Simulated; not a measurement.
K2S with oxygen replacing S: Gradients around a point defect

Defect: oxygen replacing S, neutral cell, 24 atoms; a supercell of K2S (antifluorite type, Fm-3m) built from a COD entry, with all atoms left at the host's positions.

Space group Fm-3m (No. 225); a = 14.7820 Å.

```
site  Wyckoff  site symmetry       x       y       z
  K1      32f            .3m  0.1250  0.1250  0.1250
  K4      32f            .3m  0.6250  0.3750  0.3750
   O       4a           m-3m  0.0000  0.0000  0.0000
 S18      24d           m.mm  0.2500  0.2500  0.0000
 S24       4b           m-3m  0.5000  0.5000  0.5000
```

One atom of each set is listed; the run and its k-mesh use a cell of 24 atoms with edges of 10.45, 10.45, 10.45 Å.

The numbers come from a DFT calculation (PBE, plane waves and PAW, scalar-relativistic, 420 eV cutoff, Γ-centred 2×2×2 k-points, Fermi–Dirac smearing 0.01 eV).

V_zz is the principal component of the electric field gradient with the largest magnitude, η = (V_xx − V_yy)/V_zz and C_Q = eQV_zz/h.

Moments used: Q(17O) = -25.58 mb; Q(39K) = 60.30 mb; Q(33S) = -69.40 mb.

**Question.** List the sites by distance from the defect with their parameters.

**Answer.** The run is not spin-polarised.

| site | atoms alike | distance (Å) | V_zz (10²¹ V/m²) | η | C_Q (MHz) |
| --- | --- | --- | --- | --- | --- |
| O | 1 | 0.00 | 0.00 | – | 0 |
| K1 | 8 | 3.20 | 0.48 | 0.00 | 0.697 |
| S18 | 6 | 5.23 | 0.070 | 0.77 | -0.118 |
| K4 | 8 | 6.13 | 0.004 | 0.00 | 0.006 |
| S24 | 1 | 7.39 | 0.00 | – | 0 |

In the pure host every site is cubic and has no gradient, so all of these come from the defect and its images; values under about 0.05 can also be numerical noise.

The impurity has 8 K at 3.20 Å.

The defect repeats with the cell of 24 atoms, so it feels its images. S18, K4 and S24 lie about as near to a second image as to the first, so V_zz and η there (zeros too) aren't those beside a lone defect. The neighbours have not yet relaxed around the defect (largest force 0.38 eV/Å), and relaxing can change the values around it severalfold.

Run time: the run behind this (24 atoms in its input) took 93 s (wall time) on one thread of AMD EPYC 7571, with a peak memory of 1.2 GiB. Command: `dft run input.yaml --threads 1 --pin off --max-ram 3072MiB --backend cpu --events-out ev --progress --plain --runs-dir out`. The machine was shared, and the program was a development build.
